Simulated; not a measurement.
Crystal: Cr3GaN.

```
Ga Cr N
1.0
     3.82920    0.00000    0.00000
     0.00000    3.82920    0.00000
     0.00000    0.00000    3.82920
Ga Cr N
1 3 1
Cartesian
  0.0000 0.0000 0.0000
  1.9146 1.9146 0.0000
  0.0000 1.9146 1.9146
  1.9146 0.0000 1.9146
  1.9146 1.9146 1.9146
```

The cell comes from a database or a generator and needn't be the stable form of this composition.

Base run:

```yaml
Program: an electronic-structure code
Functional: PBEsol
Potentials_or_basis: built-in PAW
Cutoff: "420 eV (not typed: the program's choice for these potentials)"
k_mesh: 7 × 7 × 7
Occupations: fermi-dirac, width 0.05 eV
Spin: collinear spin, ferromagnetic start
Starting_moments: "[0.0, 4.5, 4.5, 4.5, 0.0] μB"
```

Its results: band gap on the k mesh none (metal or under the smearing width); pressure -8.1 GPa.

Task: The run is repeated on the same cell with these changes: spin from collinear spin, ferromagnetic start to no spin polarisation. What comes out?

Result: Band gap on the k mesh none (metal or under the smearing width); pressure -10.0 GPa.

Caveats: the PAW data sets come from PBE, with cores solved anew for the run's functional, which leaves a small shift of forces and pressure; the starting moments weren't kept (some runs).

Timing: of two timed runs behind this (PBEsol single point; inputs of 5 atoms), the shorter needed 0.72 s of wall time and the longer 19 s, on 2 threads of AMD EPYC 9R45 (Zen 5). Launch command: `dft run input.yaml --threads 2 --pin off --max-ram 5632MiB --backend cpu --events-out ev --progress --plain --runs-dir out`. The hosts were shared, and the program was a development build.
